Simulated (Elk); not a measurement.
## Where the states of TlBr lie

```cif
data_structure
_symmetry_space_group_name_H-M 'Pm-3m'
_symmetry_Int_Tables_number 221
_cell_length_a 3.9999
_cell_length_b 3.9999
_cell_length_c 3.9999
_cell_angle_alpha 90.000
_cell_angle_beta 90.000
_cell_angle_gamma 90.000
_cell_volume 64.00
loop_
_atom_site_label
_atom_site_type_symbol
_atom_site_symmetry_multiplicity
_atom_site_Wyckoff_symbol
_atom_site_fract_x
_atom_site_fract_y
_atom_site_fract_z
_atom_site_occupancy
Tl1 Tl 1 a 0.00000 0.00000 0.00000 1
Br1 Br 1 b 0.50000 0.50000 0.50000 1
```

The runs use the primitive cell with vectors (4.000, 0.000, 0.000), (0.000, 4.000, 0.000), (0.000, 0.000, 4.000) Å, to which the k mesh refers.

Structure from Materials Project entry mp-22875 (possibly hypothetical), not relaxed further.

No spin–orbit coupling, which matters for the heavy atoms here.

The calculation used DFT, PBE, all-electron APW+lo, Dirac cores, scalar-relativistic bands (Elk 11.2.3 with local patches).

Settings: a Γ-centred 6×6×6 k mesh, Fermi–Dirac smearing of 0.0136 eV, R·Kmax = 8 on the mean sphere radius, lmax = 10, no spin polarisation; no run of a second program bears this one out, and levels, gaps and moments can depend on Elk's basis and start.

States per eV and cell, averaged over 0.4 eV, from -5.6 to 3.8 eV, with energies (bin centres) from the valence-band top; empty bins are left out. The partial columns, the largest 5 alone, are parts inside the muffin-tin spheres by angular momentum, or the part between the spheres (interstitial), summed over atoms of an element.

```json
{"E (eV)": "-5.5", "total": "0.08", "Br p": "0.01", "interstitial": "0.03", "Tl s": "0.04", "Tl p": "0.00", "Br s": "0.00"}
{"E (eV)": "-5.2", "total": "1.16", "Br p": "0.13", "interstitial": "0.42", "Tl s": "0.58", "Tl p": "0.00", "Br s": "0.02"}
{"E (eV)": "-4.8", "total": "1.89", "Br p": "0.20", "interstitial": "0.67", "Tl s": "0.97", "Tl p": "0.01", "Br s": "0.03"}
{"E (eV)": "-4.4", "total": "1.01", "Br p": "0.11", "interstitial": "0.35", "Tl s": "0.53", "Tl p": "0.01", "Br s": "0.00"}
{"E (eV)": "-4.0", "total": "0.60", "Br p": "0.05", "interstitial": "0.19", "Tl s": "0.34", "Tl p": "0.01", "Br s": "0.00"}
{"E (eV)": "-3.6", "total": "0.31", "Br p": "0.02", "interstitial": "0.09", "Tl s": "0.19", "Tl p": "0.00", "Br s": "0.00"}
{"E (eV)": "-3.2", "total": "0.12", "Br p": "0.01", "interstitial": "0.03", "Tl s": "0.09", "Tl p": "0.00", "Br s": "0.00"}
{"E (eV)": "-2.8", "total": "0.13", "Br p": "0.05", "interstitial": "0.05", "Tl s": "0.02", "Tl p": "0.01", "Br s": "0.00"}
{"E (eV)": "-2.5", "total": "1.07", "Br p": "0.55", "interstitial": "0.44", "Tl s": "0.01", "Tl p": "0.06", "Br s": "0.00"}
{"E (eV)": "-2.1", "total": "2.46", "Br p": "1.31", "interstitial": "0.94", "Tl s": "0.06", "Tl p": "0.11", "Br s": "0.01"}
{"E (eV)": "-1.7", "total": "2.74", "Br p": "1.52", "interstitial": "0.95", "Tl s": "0.14", "Tl p": "0.09", "Br s": "0.00"}
{"E (eV)": "-1.3", "total": "3.25", "Br p": "1.98", "interstitial": "1.00", "Tl s": "0.16", "Tl p": "0.06", "Br s": "0.00"}
{"E (eV)": "-0.9", "total": "3.21", "Br p": "2.05", "interstitial": "0.89", "Tl s": "0.20", "Tl p": "0.04", "Br s": "0.00"}
{"E (eV)": "-0.5", "total": "2.19", "Br p": "1.31", "interstitial": "0.53", "Tl s": "0.31", "Tl p": "0.02", "Br s": "0.00"}
{"E (eV)": "-0.1", "total": "0.55", "Br p": "0.31", "interstitial": "0.12", "Tl s": "0.10", "Tl p": "0.00", "Br s": "0.00"}
{"E (eV)": "2.2", "total": "0.03", "Br p": "0.00", "interstitial": "0.01", "Tl s": "0.00", "Tl p": "0.01", "Br s": "0.00"}
{"E (eV)": "2.5", "total": "0.23", "Br p": "0.01", "interstitial": "0.13", "Tl s": "0.00", "Tl p": "0.07", "Br s": "0.01"}
{"E (eV)": "2.9", "total": "0.71", "Br p": "0.06", "interstitial": "0.38", "Tl s": "0.00", "Tl p": "0.23", "Br s": "0.02"}
{"E (eV)": "3.3", "total": "1.53", "Br p": "0.16", "interstitial": "0.79", "Tl s": "0.01", "Tl p": "0.49", "Br s": "0.03"}
{"E (eV)": "3.7", "total": "2.22", "Br p": "0.26", "interstitial": "1.12", "Tl s": "0.02", "Tl p": "0.73", "Br s": "0.04"}
```

Task: Which of the resolved shells contributes most in the top eV of the valence band?

Result: Br p, with 61 % of all states there; Tl s follows with 12 %.

Cost: the Elk run behind this (2 atoms in its input) needed 55 s of wall time on one thread (processor not recorded).
